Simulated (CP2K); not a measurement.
# CaF2 (Pmc2_1) in CP2K: further runs

Aim: see how the results for CaF2 move with the level of theory and the settings. Levels: PBE, PBEsol+D4. Tasks: single point.

Program: CP2K 2026.2. These are calculated values, not measurements. Logs are shortened: lines on timing, memory, paths and dates and some standing lists are left out, and cuts for length are marked.

## (1) Starting point

It takes space group Pmc2_1 (No. 26, orthorhombic). Conventional cell: a = 3.533 Å, b = 4.167 Å, c = 5.978 Å, α = 90.00°, β = 90.00°, γ = 90.00°. Ca (site symmetry m) has 7 F at 2.22 to 2.44 Å as nearest neighbours. F (site symmetry m) has 4 Ca at 2.42 to 2.44 Å and 2 F at 2.71 Å as nearest neighbours. F (site symmetry m) is surrounded by 3 Ca at 2.22 to 2.31 Å.

The cell comes from a database or a generator and needn't be the stable form of this composition.

## (2) Single point, PBE

caf2_scf.inp

```
&GLOBAL
  PROJECT caf2_scf
  RUN_TYPE ENERGY_FORCE
  PRINT_LEVEL LOW
&END GLOBAL
&FORCE_EVAL
  METHOD QS
  STRESS_TENSOR ANALYTICAL
  &DFT
    BASIS_SET_FILE_NAME BASIS_MOLOPT_UZH
    POTENTIAL_FILE_NAME POTENTIAL_UZH
    &MGRID
      CUTOFF 750
      REL_CUTOFF 60
      NGRIDS 5
    &END MGRID
    &QS
      METHOD GPW
      EPS_DEFAULT 1.0E-10
    &END QS
    &KPOINTS
      SCHEME MONKHORST-PACK 8 7 5
      GAMMA_CENTERED T
      SYMMETRY T
      SYMMETRY_BACKEND SPGLIB
    &END KPOINTS
    &SCF
      SCF_GUESS ATOMIC
      EPS_SCF 1.0E-6
      MAX_SCF 100
      ADDED_MOS 18
      CHOLESKY OFF
      EPS_EIGVAL 1.0E-7
      &DIAGONALIZATION ON
        ALGORITHM STANDARD
      &END DIAGONALIZATION
      &MIXING ON
        METHOD BROYDEN_MIXING
        ALPHA 0.4
        BETA 1.5
        NBUFFER 8
      &END MIXING
      &SMEAR ON
        METHOD GAUSSIAN
        SIGMA [eV] 0.05
      &END SMEAR
    &END SCF
    &XC
      &XC_FUNCTIONAL PBE
      &END XC_FUNCTIONAL
    &END XC
    &PRINT
      &KPOINTS ON
      &END KPOINTS
      &MULLIKEN ON
      &END MULLIKEN
      &MO ON
        ENERGIES T
        OCCUPATION_NUMBERS T
        &EACH
          QS_SCF 0
        &END EACH
        ADD_LAST NUMERIC
      &END MO
      &LOWDIN ON
      &END LOWDIN
      &HIRSHFELD ON
        SHAPE_FUNCTION DENSITY
      &END HIRSHFELD
    &END PRINT
  &END DFT
  &SUBSYS
    &CELL
      A 3.5325020000 0.0000000000 0.0000000000
      B 0.0000000000 4.1674390000 0.0000000000
      C 0.0000000000 0.0000000000 5.9777780000
      PERIODIC XYZ
    &END CELL
    &COORD
      Ca  0.0000000000 3.5632978705 1.2069791338
      Ca  0.0000000000 0.6041411295 4.1958681338
      F   1.7662510000 3.7938906052 2.8698176400
      F   0.0000000000 1.5286999740 2.0982479002
      F   0.0000000000 2.6387390260 5.0871369002
      F   1.7662510000 0.3735483948 5.8587066400
    &END COORD
    &KIND Ca
      BASIS_SET TZVP-MOLOPT-PBE-GTH-q10
      POTENTIAL GTH-PBE-q10
    &END KIND
    &KIND F
      BASIS_SET TZVP-MOLOPT-PBE-GTH-q7
      POTENTIAL GTH-PBE-q7
    &END KIND
    &PRINT
      &ATOMIC_COORDINATES ON
      &END ATOMIC_COORDINATES
      &CELL ON
      &END CELL
    &END PRINT
  &END SUBSYS
  &PRINT
    &FORCES ON
    &END FORCES
    &STRESS_TENSOR ON
    &END STRESS_TENSOR
  &END PRINT
&END FORCE_EVAL
```

Potentials or basis: POTENTIAL_UZH Ca GTH-PBE-q10, F GTH-PBE-q7; TZVP-MOLOPT-PBE-GTH basis.

On the command line:

```bash
$ OMP_NUM_THREADS=1 cp2k.psmp -i caf2_scf.inp -o caf2_scf.out
```

caf2_scf.out:

```text

 CP2K| version string:                                       CP2K version 2026.2
 CP2K| Input file name                                              caf2_scf.inp

 GLOBAL| Force Environment number                                              1
 GLOBAL| Basis set file name                                    BASIS_MOLOPT_UZH
 GLOBAL| Potential file name                                       POTENTIAL_UZH
 GLOBAL| MM Potential file name                                     MM_POTENTIAL
 GLOBAL| Coordinate file name                                      __STD_INPUT__
 GLOBAL| Method name                                                        CP2K
 GLOBAL| Project name                                                   caf2_scf
 GLOBAL| Run type                                                   ENERGY_FORCE
 GLOBAL| FFT library                                                       FFTW3
[... 6 lines left out ...]
 GLOBAL| Total number of message passing processes                             1
 GLOBAL| Number of threads for this process                                    1
 GLOBAL| CPU model name                                                  UNKNOWN

 CELL| Volume [angstrom^3]:                                            88.001779
 CELL| Vector a [angstrom]:       3.533     0.000     0.000   |a| =     3.532502
 CELL| Vector b [angstrom]:       0.000     4.167     0.000   |b| =     4.167439
 CELL| Vector c [angstrom]:       0.000     0.000     5.978   |c| =     5.977778
 CELL| Angle (b,c), alpha [degree]:                                    90.000000
 CELL| Angle (a,c), beta  [degree]:                                    90.000000
 CELL| Angle (a,b), gamma [degree]:                                    90.000000
 CELL| Numerically orthorhombic:                                             YES
 CELL| Periodicity                                                           XYZ

 CELL_REF| Volume [angstrom^3]:                                        88.001779
 CELL_REF| Vector a [angstrom     3.533     0.000     0.000   |a| =     3.532502
 CELL_REF| Vector b [angstrom     0.000     4.167     0.000   |b| =     4.167439
 CELL_REF| Vector c [angstrom     0.000     0.000     5.978   |c| =     5.977778
 CELL_REF| Angle (b,c), alpha [degree]:                                90.000000
 CELL_REF| Angle (a,c), beta  [degree]:                                90.000000
 CELL_REF| Angle (a,b), gamma [degree]:                                90.000000
 CELL_REF| Numerically orthorhombic:                                         YES
 CELL_REF| Periodicity                                                       XYZ

[... 8 lines left out ...]
 TOTAL NUMBERS AND MAXIMUM NUMBERS

  Total number of            - Atomic kinds:                                   2
                             - Atoms:                                          6
                             - Shell sets:                                     6
                             - Shells:                                        42
                             - Primitive Cartesian functions:                 32
                             - Cartesian basis functions:                    104
                             - Spherical basis functions:                     98

  Maximum angular momentum of- Orbital basis functions:                        2
                             - Local part of the GTH pseudopotential:          2
                             - Non-local part of the GTH pseudopotential:      3

 MODULE QUICKSTEP: ATOMIC COORDINATES IN ANGSTROM

   Atom Kind Element         X             Y             Z       Z(eff)     Mass
      1    1 Ca   20      0.000000      3.563298      1.206979  10.0000  40.0780
      2    1 Ca   20      0.000000      0.604141      4.195868  10.0000  40.0780
      3    2 F     9      1.766251      3.793891      2.869818   7.0000  18.9984
      4    2 F     9      0.000000      1.528700      2.098248   7.0000  18.9984
      5    2 F     9      0.000000      2.638739      5.087137   7.0000  18.9984
      6    2 F     9      1.766251      0.373548      5.858707   7.0000  18.9984

 SCF PARAMETERS         Density guess:                                    ATOMIC
                        --------------------------------------------------------
                        max_scf:                                             100
[... 7 lines left out ...]
                        --------------------------------------------------------
                        level_shift [a.u.]:                             0.000000
                        added MOs                                        18    0
                        --------------------------------------------------------
                        Mixing method:                            BROYDEN_MIXING
                                                charge density mixing in g-space
                        --------------------------------------------------------
                        Smear method:                                   GAUSSIAN
                        Smearing width (sigma) [a.u.]:                  1.84E-03
                        Accuracy threshold:                             1.00E-10
                        --------------------------------------------------------
                        No outer SCF

[... 63 lines left out ...]
 Number of independent orbital functions:                                     98

 SCF WAVEFUNCTION OPTIMIZATION

  Step     Update method      Time    Convergence         Total energy    Change
  ------------------------------------------------------------------------------
     1 NoMix/Diag. 0.40E+00    2.1     1.02633246      -171.0219782433 -1.71E+02
     2 Broy./Diag. 0.40E+00    1.9     0.06007472      -165.2641367078  5.76E+00
     3 Broy./Diag. 0.40E+00    1.9     0.03484521      -169.4021024326 -4.14E+00
     4 Broy./Diag. 0.40E+00    1.9     0.00704284      -170.6484672374 -1.25E+00
     5 Broy./Diag. 0.40E+00    1.9     0.00647241      -170.6163999983  3.21E-02
     6 Broy./Diag. 0.40E+00    1.9     0.00823123      -170.9657353091 -3.49E-01
     7 Broy./Diag. 0.40E+00    1.9     0.00208551      -170.9176141433  4.81E-02
     8 Broy./Diag. 0.40E+00    1.9     0.00201363      -170.9404912406 -2.29E-02
     9 Broy./Diag. 0.40E+00    1.9     0.00054088      -170.9307833359  9.71E-03
    10 Broy./Diag. 0.40E+00    1.9     0.00043848      -170.9338921505 -3.11E-03
    11 Broy./Diag. 0.40E+00    1.9     0.00020148      -170.9350867724 -1.19E-03
    12 Broy./Diag. 0.40E+00    1.9     0.00011754      -170.9366976942 -1.61E-03
    13 Broy./Diag. 0.40E+00    1.9     0.00003731      -170.9367307676 -3.31E-05
    14 Broy./Diag. 0.40E+00    1.9     0.00004407      -170.9366828904  4.79E-05
    15 Broy./Diag. 0.40E+00    1.9     0.00000429      -170.9367429272 -6.00E-05
    16 Broy./Diag. 0.40E+00    1.9     0.00000479      -170.9368066303 -6.37E-05
    17 Broy./Diag. 0.40E+00    1.9     0.00000247      -170.9368392008 -3.26E-05
    18 Broy./Diag. 0.40E+00    1.9     0.00000089      -170.9368467573 -7.56E-06

  *** SCF run converged in    18 steps ***

  Electronic density on regular grids:        -47.9999999997        0.0000000003
  Core density on regular grids:               47.9999999988       -0.0000000012
  Total charge density on r-space grids:       -0.0000000010
  Total charge density g-space grids:          -0.0000000010

  Overlap energy of the core charge distribution:               0.00000000000000
  Self energy of the core charge distribution:               -412.25098622312117
  Core Hamiltonian energy:                                    108.88541328032576
  Hartree energy:                                             161.68430667748615
  Exchange-correlation energy:                                -29.25558049201209
  Smearing free energy correction:                              0.00000000000000
  Fermi energy:                                                 0.15799028345560

  Total energy:                                              -170.93684675732138
  Total energy (extrapolated to sigma->0):                   -170.93684675732138

 MO| EIGENVALUES AND OCCUPATION NUMBERS FOR K POINT 1
 MO|
 MO|  Index      Eigenvalue [a.u.]        Eigenvalue [eV]             Occupation
 MO|      1              -1.295573             -35.254337               2.000000
 MO|      2              -1.294981             -35.238233               2.000000
 MO|      3              -0.681381             -18.541320               2.000000
 MO|      4              -0.680714             -18.523158               2.000000
 MO|      5              -0.672715             -18.305507               2.000000
 MO|      6              -0.670194             -18.236918               2.000000
[... 671 lines left out ...]
 MO|     41               0.727229              19.788913               0.000000
 MO|     42               0.760600              20.696973               0.000000
 MO| Sum:                                                              48.000000
 MO| E(Fermi):            0.157990 a.u.          4.299134 eV
 MO| Band gap:            0.284290 a.u.          7.735924 eV

 [... the levels of further k-points ...]

 !-----------------------------------------------------------------------------!
                     Mulliken Population Analysis

 #  Atom  Element  Kind  Atomic population                           Net charge
       1     Ca       1          8.588407                              1.411593
       2     Ca       1          8.588413                              1.411587
       3     F        2          7.718165                             -0.718165
       4     F        2          7.693426                             -0.693426
       5     F        2          7.693425                             -0.693425
       6     F        2          7.718165                             -0.718165
 # Total charge                             48.000000                 -0.000000

 !-----------------------------------------------------------------------------!

 !-----------------------------------------------------------------------------!
                           Hirshfeld Charges

  #Atom  Element  Kind  Ref Charge     Population                    Net charge
      1       Ca     1      10.000          9.548                         0.452
      2       Ca     1      10.000          9.548                         0.452
      3       F      2       7.000          7.214                        -0.214
      4       F      2       7.000          7.238                        -0.238
      5       F      2       7.000          7.238                        -0.238
      6       F      2       7.000          7.214                        -0.214

  Total Charge                                                           -0.000
 !-----------------------------------------------------------------------------!

 LOWDIN POPULATION ANALYSIS

 #  Atom  Element  Kind  Atomic population                           Net charge
       1     Ca       1          8.919885                              1.080115
       2     Ca       1          8.916975                              1.083025
       3     F        2          7.537860                             -0.537860
       4     F        2          7.544300                             -0.544300
       5     F        2          7.544027                             -0.544027
       6     F        2          7.536952                             -0.536952
 # Total charge                             48.000000                 -0.000000

 ENERGY| Total FORCE_EVAL ( QS ) energy [hartree]           -170.936842518341933

 FORCES| Atomic forces [hartree/bohr]
 FORCES|   Atom     x               y               z               |f|
 FORCES|      1 -3.21633455E-11 -6.33961830E-04 -8.70118884E-05   6.39905205E-04
 FORCES|      2 -3.21499978E-11  6.33958978E-04 -8.69980888E-05   6.39900503E-04
 FORCES|      3 -2.76737377E-10  8.25768444E-04 -2.83585937E-04   8.73106240E-04
 FORCES|      4  2.25617363E-10 -1.30869094E-03 -1.17215165E-03   1.75687549E-03
 FORCES|      5  2.25624069E-10  1.30869391E-03 -1.17213958E-03   1.75686964E-03
 FORCES|      6 -2.76738760E-10 -8.25768593E-04 -2.83578359E-04   8.73103920E-04
 FORCES| Sum    -1.66548049E-10 -4.05248504E-11 -3.08546550E-03
 FORCES| Total atomic force                                       3.08546550E-03

 STRESS| Analytical stress tensor [bar]
 STRESS|                        x                   y                   z
 STRESS|      x        7.30626089704E+03  -8.81613683094E-08  -6.71501107867E-05
 STRESS|      y       -8.81613683094E-08   4.82396858181E+03   4.81483399929E-02
 STRESS|      z       -6.71501107867E-05   4.81483399929E-02   1.20054858432E+04
 STRESS| 1/3 Trace                                             8.04523844069E+03
 STRESS| Determinant                                           4.23135425690E+11

 STRESS| Eigenvectors and eigenvalues of the analytical stress tensor [bar]
 STRESS|                        1                   2                   3
 STRESS| Eigenvalues   4.82396858149E+03   7.30626089704E+03   1.20054858435E+04
 STRESS|      x           0.000000000036      1.000000000000     -0.000000014290
 STRESS|      y           0.999999999978     -0.000000000036      0.000006704480
 STRESS|      z          -0.000006704480      0.000000014290      0.999999999978
```

Wall time 39 s (1 thread of Arm Neoverse V2, shared host); peak memory 0.54 GiB.

What came out:

| Quantity | Value |
| --- | --- |
| Free energy | -4651.4280 eV |
| Pressure | 0.8 GPa |
| Band gap on the k mesh | 6.23 eV, indirect (least direct gap 6.60 eV) |
| Mulliken charges | Ca +1.41; F -0.72, -0.69 e |
| Hirshfeld charges | Ca +0.45; F -0.21, -0.24 e |

Stress tensor (GPa, compression positive):
```
0.73 0.00 0.00
0.00 0.48 0.00
0.00 0.00 1.20
```

Caveat: Mulliken charges move with the basis; an odd mesh through Γ misses points on the zone boundary, where band edges often lie; the basis of atomic orbitals isn't converged, which shifts pressures, moduli and gaps.

## (3) Single point, PBEsol+D4

Changes to caf2_scf.inp since step 2:

```diff
@@ -14,3 +14,3 @@
       REL_CUTOFF 60
-      NGRIDS 5
+      NGRIDS 4
     &END MGRID
@@ -48,4 +48,16 @@
     &XC
-      &XC_FUNCTIONAL PBE
+      &XC_FUNCTIONAL
+        &GGA_X_PBE_SOL
+        &END GGA_X_PBE_SOL
+        &GGA_C_PBE_SOL
+        &END GGA_C_PBE_SOL
       &END XC_FUNCTIONAL
+      &VDW_POTENTIAL
+        POTENTIAL_TYPE PAIR_POTENTIAL
+        &PAIR_POTENTIAL
+          TYPE DFTD4
+          REFERENCE_FUNCTIONAL PBEsol
+          D4_CUTOFF 20
+        &END PAIR_POTENTIAL
+      &END VDW_POTENTIAL
     &END XC
@@ -64,7 +76,2 @@
       &END MO
-      &LOWDIN ON
-      &END LOWDIN
-      &HIRSHFELD ON
-        SHAPE_FUNCTION DENSITY
-      &END HIRSHFELD
     &END PRINT
@@ -79,8 +86,9 @@
     &COORD
-      Ca  0.0000000000 3.5632978705 1.2069791338
-      Ca  0.0000000000 0.6041411295 4.1958681338
-      F   1.7662510000 3.7938906052 2.8698176400
-      F   0.0000000000 1.5286999740 2.0982479002
-      F   0.0000000000 2.6387390260 5.0871369002
-      F   1.7662510000 0.3735483948 5.8587066400
+      SCALED
+      Ca  0.0000000000 0.8550330000 0.2019110000
+      Ca  0.0000000000 0.1449670000 0.7019110000
+      F   0.5000000000 0.9103650000 0.4800810000
+      F   0.0000000000 0.3668200000 0.3510080000
+      F   0.0000000000 0.6331800000 0.8510080000
+      F   0.5000000000 0.0896350000 0.9800810000
     &END COORD
@@ -99,2 +107,4 @@
       &END CELL
+      &SYMMETRY ON
+      &END SYMMETRY
     &END PRINT
```

Potentials or basis: POTENTIAL_UZH Ca GTH-PBE-q10, F GTH-PBE-q7; TZVP-MOLOPT-PBE-GTH basis.

On the command line:

```bash
$ OMP_NUM_THREADS=1 cp2k.psmp -i caf2_scf.inp -o caf2_scf.out
```

It took 48 s on 1 thread of Arm Neoverse V2, shared host; peak memory 0.55 GiB.

The run converged. Its results:

```
Free energy            : -4639.1852 eV
Pressure               : -3.0 GPa
Band gap on the k mesh : 6.09 eV, indirect (least direct gap 6.46 eV)
Mulliken charges       : Ca +1.39; F -0.71, -0.69 e
```

Stress tensor (GPa, compression positive):
```
-2.74  0.00  0.00
 0.00 -3.37  0.00
 0.00  0.00 -2.75
```

Levels at points of the mesh, in eV from the valence-band top:
| k point | band 20 | band 21 | band 22 | band 23 | band 24 | band 25 | band 26 | band 27 | band 28 | band 29 |
| --- | --- | --- | --- | --- | --- | --- | --- | --- | --- | --- |
| (0.00, 0.00, 0.00) | -0.80 | -0.44 | -0.42 | -0.42 | -0.37 | 6.09 | 7.04 | 8.35 | 8.72 | 9.21 |
| (0.50, 0.00, 0.00) | -1.17 | -1.05 | -0.87 | -0.74 | -0.44 | 8.00 | 8.15 | 8.38 | 8.80 | 9.36 |

Caveat: Mulliken charges move with the basis; the potentials were made for another functional, which shifts forces and pressure; an odd mesh through Γ misses points on the zone boundary, where band edges often lie; the basis of atomic orbitals isn't converged, which shifts pressures, moduli and gaps.
